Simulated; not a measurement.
How GdP answers to pressure

```yaml
crystal:
  lattice:
    - [0.00000, 2.86994, 2.86994]
    - [2.86994, 0.00000, 2.86994]
    - [2.86994, 2.86994, 0.00000]
  atoms:
    - { symbol: Gd, position: [0.00000, 0.00000, 0.00000] }
    - { symbol: P, position: [0.50000, 0.50000, 0.50000] }
```

The cell is the one relaxed in the Materials Project (mp-510401), not relaxed further here; entries there can be hypothetical.

Semilocal functionals without a Hubbard term describe localised f shells poorly; where the shell is localised, the real material differs.

Other magnetic orders may lie lower; this is the state that the run reached.

No spin–orbit coupling, which matters for the heavy atoms here.

The calculation used an electronic-structure code, DFT, r2SCAN, all-electron LAPW, scalar-relativistic.

Numerical set-up: a Γ-centred 12×12×12 k mesh, Fermi–Dirac smearing of 0.05 eV, basis error target 0.5 meV/atom, spin-polarised from start moments Gd1 7 μB.

The cell is scaled evenly with fractional coordinates held.

| V/V(cell) | P (GPa) | cell moment (μB) |
| --- | --- | --- |
| 0.9800 | 1.90 | 6.995 |
| 1.0000 | 0.11 | 6.997 |
| 1.0200 | -1.53 | 6.998 |
| 1.0600 | -4.37 | 7.000 |

Problem. From the rows at 0.9800 and 1.0200, what is the bulk modulus at the cell's volume?

Solution. B = −ΔP/Δln V = −[(-1.53) − (1.90)]/0.04001 = 85.7 GPa.

Problem. How does the moment scale with volume?

Solution. dln M/dln V = ln(6.998/6.995)/0.04001 = 0.01: the moment hardly moves, as with a saturated or integer moment.

Problem. Predict the row at V/V(cell) = 0.9405. How far is a linear estimate of P off?

Solution. P = 5.98 GPa, moment 6.991 μB. The linear estimate P(cell) − B ln(V/V(cell)) = 5.37 GPa misses by 0.61 GPa, since the modulus grows under compression.

Time and hardware: 5 timed runs behind this (inputs of 2 atoms) needed 52 to 79 s of wall time each (median 54 s), on one thread (processor not recorded). The program was a development build.
